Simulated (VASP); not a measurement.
The system is InTe.

```
Te In
1.0
     0.00000    3.08000    3.08000
     3.08000    0.00000    3.08000
     3.08000    3.08000    0.00000
Te In
1 1
Direct
  0.50000 0.50000 0.50000
  0.00000 0.00000 0.00000
```

| Quantity | Value |
| --- | --- |
| Program | VASP 6.6.1 |
| Task | relaxation of cell and atoms |
| Functional | RPBE |
| Dispersion | D3(BJ) |
| Potentials or basis | VASP PAW PBE potentials, release 64 (Te, In_d) |
| Cutoff | 600 eV |
| k mesh | 8 × 8 × 8 |
| Occupations | fermi-dirac, width 0.05 eV |
| Spin | no spin polarisation |

At the start: pressure -10.6 GPa; volume 29.22 Å³/atom.

**Question.** Where does the relaxation end?

**Answer.** Over 5 steps the energy falls by 207.6 meV/atom and the volume is 23.98 Å³/atom (-17.9 %); space group Fm-3m (No. 225, to 0.05 Å).

The path:
```
step  energy change (eV)  largest force (eV/Å)  pressure (GPa)  volume (Å³)
   1              0.0000                0.0000          -10.61        58.44
   2             -0.2851                0.0000           10.50        43.55
   3             -0.4151                0.0000           -0.21        48.07
   4             -0.4152                0.0000            0.09        47.87
   5             -0.4152                0.0000           -0.05        47.96
```

Final structure:
```yaml
crystal:
  lattice:
    - [0.00000, 2.88375, 2.88375]
    - [2.88375, 0.00000, 2.88375]
    - [2.88375, 2.88375, 0.00000]
  atoms:
    - { symbol: Te, position: [0.50000, 0.50000, 0.50000] }
    - { symbol: In, position: [0.00000, 0.00000, 0.00000] }
```

Caveat: the volume moved by over 15 % at a fixed basis, so the end points are rough; the PAW data sets were made with another functional, which shifts forces and pressure a little; the volume moved by -18 % from the deposited cell, more than functionals usually miss; pairwise dispersion overbinds metals, which lowers pressure and volume.

Cost: the RPBE+D3(BJ) cell relaxation behind this (2 atoms in its input) took 57 s on one MPI rank of AMD EPYC 9R45 (Zen 5). The command was `mpirun -np 1 vasp_std > vasp.out`. The host was shared with other jobs, which can slow a run.
